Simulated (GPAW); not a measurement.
Here is a GPAW 26.7.0 calculation.

run.py

```python
from ase.dft.bandgap import bandgap
from ase.io import read, write
from ase.units import GPa
from gpaw import GPAW, PW

atoms = read('POSCAR')

calc = GPAW(mode=PW(800),
            xc='PBE',
            kpts={'size': (10, 10, 10), 'gamma': True},
            occupations={'name': 'methfessel-paxton', 'order': 0, 'width': 0.027000000000000003},
            nbands=11,
            convergence={'density': 1e-05, 'energy': 1e-05},
            maxiter=150,
            txt='gpaw.txt')
atoms.calc = calc
energy = atoms.get_potential_energy()
forces = atoms.get_forces()
stress = atoms.get_stress()
calc.write('gs.gpw')
write('result.traj', atoms)
print(f'Energy: {energy:.6f} eV')
print('Forces (eV/A):')
print(forces.round(4))
print('Stress (GPa):', (stress / GPa).round(3))
print('Fermi level:', round(calc.get_fermi_level(), 4), 'eV')
print(f'Gap: {bandgap(calc)[0]:.4f} eV, direct: {bandgap(calc, direct=True)[0]:.4f} eV')
```

POSCAR

```
SiC
1.0
    0.0000000000      2.1790000000      2.1790000000
    2.1790000000      0.0000000000      2.1790000000
    2.1790000000      2.1790000000      0.0000000000
Si C
1 1
Direct
    0.0000000000      0.0000000000      0.0000000000
    0.7500000000      0.7500000000      0.7500000000
```

Potentials or basis: GPAW PAW data sets (gpaw-data 1.2.1), pw.

The run is started by

```sh
$ OMP_NUM_THREADS=1 python run.py
```

Question: Estimate the pressure.

Answer: 4.5 GPa.

Question: Estimate the band gap on the k mesh.

Answer: 1.35 eV, indirect (least direct gap 4.54 eV).

**What was measured.**

From “Insight into the structural, elastic and electronic properties of a new orthorhombic 6O-SiC polytype”, 2020, pmc:7200658, for a bulk crystal of SiC: band gap 2.4 eV (indirect).

A measured gap of SiC is 2.4 eV (indirect; quoted in “Insight into the structural, elastic and electronic properties of a new orthorhombic 6O-SiC polytype”, 2020, pmc:7200658); the calculated 1.35 eV misses it by -1.05 eV. The value is that of PBE on a finite k mesh, which can miss the band edges, without temperature or zero-point motion. Semilocal functionals fall short of measured gaps as a rule.

Time and hardware: the PBE single point behind this (2 atoms in its input) took 9.6 s of wall time on one thread of Intel Xeon Platinum 8488C (Sapphire Rapids). The host was shared with other jobs.
